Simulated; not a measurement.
input.yaml for CdCl₂

```yaml
crystal:
  lattice:
    - [2.1907500262, 1.2648301173, 6.6166255012]
    - [-2.1907500262, 1.2648301173, 6.6166255012]
    - [0.0, -2.5296602347, 6.6166255012]
  atoms:
    - { symbol: Cd, position: [0.0, 0.0, 0.0] }
    - { symbol: Cl, position: [0.75, 0.75, 0.75] }
    - { symbol: Cl, position: [0.25, 0.25, 0.25] }
basis: {}
kpoints:
  mp_grid: { grid: [6, 6, 6] }
hamiltonian:
  xc: pbe
scf:
  occupations: { method: gaussian, width: 0.1 }
  max_iter: 80
  convergence: { dr2_threshold: "1e-6 eV" }
output:
  forces: true
  stress: true
  eigenvalues: true
  populations: true
```

Command:

```bash
dft run input.yaml --threads 1 --pin off --max-ram 1331MiB --backend cpu --events-out ev --progress --plain --runs-dir out
```

From the log (HF is the Harris–Foulkes energy, dr2 the density residual in eV):

```text
Warning: scf.convergence.dr2_threshold = 1e-6 eV is looser than this run's default, which is 1e-7 eV or tighter. The error in the forces grows as the threshold's square root, so leave the key out unless less accurate forces are enough
Warning: output.stress: scf.convergence.dr2_threshold = 1e-6 eV is looser than the 3e-10 eV advised for a printed stress (1e-10 eV for each atom of the cell: 3). What an SCF threshold leaves in a stress goes as its square root, and in the free energy as the threshold itself …
basis.fft_grid_basis auto: the FFT boxes are laid along the combinations [[1, 0, -1], [0, 1, -1], [0, 0, 1]] of the cell's own vectors, 4.382, 4.382 and 7.084 Å long. The dense box has 30×30×48 points. Along the cell's own vectors, as sized, it would have 48×48×48, 2.56 times as many. Of the 12 symmetry operations that the crystal satisfies within crystal.symmetry.tolerance (time reversal apart …
Pseudopotential: Cd, paw, valence charge 20, recommended cutoff 420 eV (normal)
Pseudopotential: Cl, paw, valence charge 7, recommended cutoff 420 eV (normal)
Crystal: 3 atoms, lattice volume = 110.005 Å³
Basis set: ecut = 420 eV, 2141 PW (Γ), FFT grids on a1−a3, a2−a3, a3, exchange–correlation on 60×60×96 points (8 copies of the dense FFT grid, shifted against one another)
Bands: 21, of which v1, the nominal top of the filled ones, is band 17 counted from 1 (16 counted from 0)
Symmetry: 12 space group operations
Space group: R-3m (ITA 166), of the structure as read, at distance tolerance 4.8e-5 Å
k-points: 32 of 216
Initial density: superposition of atomic densities, corrected by the library's trained network
SCF iter   1: HF=-10415.737550 eV  Δρ=6.01e-4  dr2=2.59e-4
SCF iter   2: HF=-10415.738468 eV  Δρ=3.34e-4  dr2=1.14e-4
SCF iter   3: HF=-10415.738629 eV  Δρ=1.39e-4  dr2=3.28e-5
SCF iter   4: HF=-10415.738653 eV  Δρ=5.74e-5  dr2=8.92e-6
SCF iter   5: F=-10415.738658 eV  HF=-10415.738658 eV  Δρ=1.51e-5  dr2=3.01e-7
SCF iter   6: F=-10415.738658 eV  HF=-10415.738658 eV  Δρ=5.94e-6  dr2=3.85e-8
SCF 1 converged in 6 iterations: F = -10415.738658 eV  dr2 = 3.85e-8
SCF converged after 6 iterations
Free energy (F): -10415.738658 eV
E sigma→0 (E₀):  -10415.738658 eV
Fermi energy:    1.173602 eV
--- Forces (eV/Å), atoms counted from 1 ---
  atom   1  Cd     0.00000000     0.00000000    -0.00000000
  atom   2  Cl     0.00000000     0.00000000    -1.30930197
  atom   3  Cl     0.00000000    -0.00000000     1.30930197
--- Stress (GPa, compression-positive) ---
       -7.024552       0.000000       0.000000
        0.000000      -7.024552      -0.000000
        0.000000      -0.000000      -6.241133
  P = ⅓ Tr σ = -6.7634 GPa (-67.634 kbar)
```

The inputs are trials, many of them unsound on purpose. Their numbers show the effect of the settings and aren't properties of the material.

Cost: of two timed runs behind this (PBE single point; inputs of 3 atoms), the shorter needed 4.3 s of wall time and the longer 7.5 s, on one thread (processor not recorded). The program was a development build.
